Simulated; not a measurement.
Runs of the program on Cs. Symmetry: I4/mmm, No. 139, tetragonal system. Conventional cell: a = 5.500 Å, b = 5.500 Å, c = 8.194 Å, α = 90.00°, β = 90.00°, γ = 90.00°. This isn't the form of Cs at room conditions, which is bcc.

```tsv
level	cutoff (eV)	gap on the mesh (eV)	pressure (GPa)	relaxed volume (Å³/atom)
r2SCAN	500	none	0.0	123.95
LDA	420	none	0.0	96.43
PBEsol	420	none	0.0	(a)
BLYP	420	none	0.0	123.95
```

Alike in all rows: task relaxation of cell and atoms; potentials or basis built-in PAW; no spin polarisation; cell relaxed; k mesh 7 × 7 × 7; smearing fermi-dirac 0.05 eV.

Problem. Estimate the missing entries.

Solution. (a) 108.77.

Caveats: the plane-wave basis is chosen anew once the cell has moved, so the energies of steps on either side of that aren't comparable; the PAW data sets come from PBE, with cores solved anew for the run's functional, which leaves a small shift of forces and pressure; the volume moved by over 15 % (some runs); the potentials were made for another functional, which shifts forces and pressure (some runs).

A k mesh can miss the band edges, and the runs leave out spin-orbit coupling on Cs.

A gap of «none» marks a metal or a gap under the smearing width.

Not every run made on this cell is shown here.

Wall time of the runs: BLYP cell relaxation, 4.1 s; LDA cell relaxation, 9.6 s; r2SCAN cell relaxation, 10 s; PBEsol cell relaxation, 13 s. They ran on 2 threads of Arm Neoverse V1. The times give a sense of scale, and aren't a controlled comparison. The hosts were shared, so the times are rough. The program was a development build.
